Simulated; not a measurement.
MgNi3C:

```
Ni Mg C
1.0
     3.80890    0.00000    0.00000
     0.00000    3.80890    0.00000
     0.00000    0.00000    3.80890
Ni Mg C
3 1 1
Direct
  0.50000 0.50000 0.00000
  0.50000 0.00000 0.50000
  0.00000 0.50000 0.50000
  0.00000 0.00000 0.00000
  0.50000 0.50000 0.50000
```

Program: an electronic-structure code. Alike in all runs: task single point; level PBEsol; potentials or basis built-in PAW; spin collinear, ferromagnetic start; cell as given; k mesh 6 × 6 × 6; cutoff (eV) 420; smearing fermi-dirac 0.05 eV.

Q: Order these runs on this cell by their pressure, lowest first.
A. fixed moment (μB) 1.5
B. fixed moment (μB) 6.0
C. fixed moment (μB) 4.5
D. fixed moment (μB) 3.8
E. fixed moment (μB) 2.2

A: A (-4.4 GPa), E (-2.7 GPa), D (3.6 GPa), C (8.5 GPa), B (19.6 GPa).

Caveats: the total moment is fixed, so each spin has its own Fermi level; the PAW data sets come from PBE, with cores solved anew for the run's functional, which leaves a small shift of forces and pressure; the thresholds are loose for stress.

Cost: 5 timed runs behind this (PBEsol single point; inputs of 5 atoms) needed 1.3 to 1.6 s of wall time each (median 1.3 s), on 2 threads of AMD EPYC 9R45 (Zen 5). The hosts were shared, so the times are rough. The program was a development build.
